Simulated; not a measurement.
Here is a calculation.

The input input.yaml:

```yaml
crystal:
  lattice:
    - [4.6136162, 0.0, 0.0]
    - [0.0, 4.6136162, 0.0]
    - [0.0, 0.0, 6.49046643]
  atoms:
    - { symbol: Te, position: [0.5, 0.0, 0.74455035] }
    - { symbol: Te, position: [0.0, 0.5, 0.25544965] }
    - { symbol: Cd, position: [0.0, 0.0, 0.0] }
    - { symbol: Mg, position: [0.5, 0.5, 0.5] }
hamiltonian:
  xc: pbe
  pseudopotentials: { kind: paw }
kpoints:
  mp_grid: { grid: [6, 6, 4] }
scf:
  occupations: { method: fermi_dirac, width: 0.05 }
output:
  forces: true
  stress: true
  eigenvalues: true
```

Potentials or basis: built-in PAW.

Launch:

```bash
$ dft run input.yaml --threads 2 --pin off --max-ram 5120MiB --backend cpu --events-out ev --progress --plain --runs-dir out
```

Predict the band gap on the k mesh.

1.46 eV, direct.

Predict the pressure.

0.8 GPa.

What does it give for the largest force?

0.041 eV/Å.

Forces on the atoms (eV/Å):
```
Te   0.000  0.000 -0.041
Te   0.000  0.000  0.041
Cd   0.000  0.000  0.000
Mg   0.000  0.000  0.000
```

Caveat: spin-orbit coupling is left out, which moves the levels of the heavy elements. PBE gaps usually lie below the measured ones, often by a third to a half.

The PBE single point behind this (4 atoms in its input) took 6.4 s of wall time on 2 threads of Arm Neoverse V1, with a peak memory of 0.42 GiB. The host was shared with other jobs. The program was a development build.
